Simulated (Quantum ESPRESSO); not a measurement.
Runs of Quantum ESPRESSO 7.5 on GaP. Symmetry: P6_3mc, No. 186, hexagonal system. The conventional cell has a = 3.842 Å, b = 3.842 Å, c = 6.333 Å, α = 90.00°, β = 90.00°, γ = 120.00°. Ga (site symmetry 3m) is surrounded by 4 P at 2.36 to 2.37 Å. P (site symmetry 3m) has 4 Ga at 2.36 to 2.37 Å as nearest neighbours. Measurements of this composition are mostly on another form, of space group No. 216.

| share of exact exchange | gap on the mesh (eV) |
| --- | --- |
| 0.25 | 2.70 |
| 0.15 | (a) |
| 0.5 | 4.16 |
| 0.05 | 1.61 |
| 0.35 | (b) |
| 0.1 | 1.88 |

Alike in all rows: task single point; level PBE0; potentials or basis SG15 PBE 1.2; no spin polarisation; cell as given; k mesh 4 × 4 × 1; cutoff (eV) 1197; smearing fixed; the mesh is coarse, so values aren't converged.

Q: Fill in the values left out.

A: (a) 2.15; (b) 3.27.

Caveats: all runs use coarse meshes; the mesh is coarse for exact exchange, which widens gaps; an odd mesh through Γ misses points on the zone boundary, where band edges often lie.

A k mesh can miss the band edges, and the runs leave out spin-orbit coupling on Ga.

Runs at the PBE level aren't shown here.

Time and hardware: 6 timed runs behind this (PBE0 single point; inputs of 4 atoms) needed 83 s to 2.5 min of wall time each (median 1.8 min), on 2 MPI ranks of Arm Neoverse V2. Launch command of the longest: `OMP_NUM_THREADS=1 mpirun -n 2 pw.x -in pw.in > pw.out`. The hosts were shared with other jobs, which can slow a run.
